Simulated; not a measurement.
## Scaling over cards: PBE, all-electron LAPW, ThCu2P2 (P-3m1)

All times were clocked for whole runs of the program, start-up included, one run at a time with no other job on the machine: a node with eight NVIDIA H100 80GB cards and 96 AMD EPYC 7R13 cores. Times and memory are rounded to two significant figures, and ratios are formed from the unrounded values. A row is a single run, so small differences between rows aren't established. Precision is the program's default, which can work at lower precision in parts of a run. Card memory is the largest of readings taken every 0.4 s, so short peaks can be missed, and it isn't given for runs under about 3 s. It shows what a run took, which needn't be the least that it can run in: the program holds more work at once where threads and free memory allow.

Commands are shown without the flags for output files and display.

- atoms: 5
- electrons in bands: 108
- cell volume: 90.9 Å³
- cutoff (chosen by the program): 314.2 eV
- k mesh: 14×14×8
- k points solved: 168
- symmetry operations used (translations within a supercell counted): 12
- plane waves at Γ: 1117
- dense FFT grid: 24×24×40
- bands at the start: 56
- spin: none
- first density: superposed atoms

Input:

```yaml
crystal:
  lattice:
    - [4.028000, 0.000000, 0.000000]
    - [-2.014000, 3.488350, 0.000000]
    - [0.000000, 0.000000, 6.469000]
  atoms:
    - { symbol: Th, position: [0.000000, 0.000000, 0.000000] }
    - { symbol: Cu, position: [0.333333, 0.666667, 0.637000] }
    - { symbol: Cu, position: [0.666667, 0.333333, 0.363000] }
    - { symbol: P, position: [0.333333, 0.666667, 0.264500] }
    - { symbol: P, position: [0.666667, 0.333333, 0.735500] }
kpoints:
  mp_grid: { grid: [14, 14, 8] }
hamiltonian:
  xc: pbe
  pseudopotentials: { kind: all_electron, lapw: {} }
scf:
  occupations: { method: cold, width: 0.15 }
  n_extra_bands: 2
output: { forces: true }
```

Commands:

```bash
dft run input.yaml --backend cuda --devices 2
dft run input.yaml --backend cuda --devices 4
dft run input.yaml --backend cuda --devices 8
```

| cards | wall time | speed-up | efficiency | SCF clock | outside it | speed-up on the SCF clock | CPU time | SCF iterations | fullest card (GiB) | threads | the cards share |
| --- | --- | --- | --- | --- | --- | --- | --- | --- | --- | --- | --- |
| 2 | 9.1 s | 1.0 | 100 % | 6.1 s | 2.9 s | 1.0 | 3.0 min | 14 | 30 | 2×48 | k points |
| 8 | 12 s | 0.79 | 20 % | 4.6 s | 7.0 s | 1.3 | 110 s | 14 | 9.6 | 8×8 | k points |

The SCF clock is the program's own. It runs from the start of the first SCF loop to the final result and holds forces, stress, later SCFs and response steps. Outside it lie start-up, exit and the set-up ahead of the first loop, which depends on the cell and the method.

LAPW's cutoff and plane waves are those at the start; the program can enlarge the basis.

Threads written as a×b are a pools of b host workers, as the log lists them; the log's own count of threads can differ.

Speed-up and efficiency count from the run on 2 cards. What limits the scaling wasn't traced. The host workers change with the cards, so the speed-up needn't be that of the cards alone.

The time outside the SCF clock grows with the cards, from 2.9 s on 2 cards to 7.0 s on 8 cards, while the SCF clock goes from 6.1 s to 4.6 s.

More width doesn't always pay: among these rows the wall time is least on 2 cards, and the SCF clock on 8 cards.

What is the wall time on 4 cards?

It took 9.3 s, a speed-up of 0.98 and an efficiency of 49 %, with 2.4 min of CPU time. Of the wall time 5.1 s is on the SCF clock and 4.2 s outside. The cards share k points, with 4 pools of 24 host workers by the log's list (its own count of threads can differ). The time outside the SCF clock takes 45 % of this run and doesn't shrink with the cards; on the SCF clock alone the speed-up is 1.2. A larger job can scale differently.
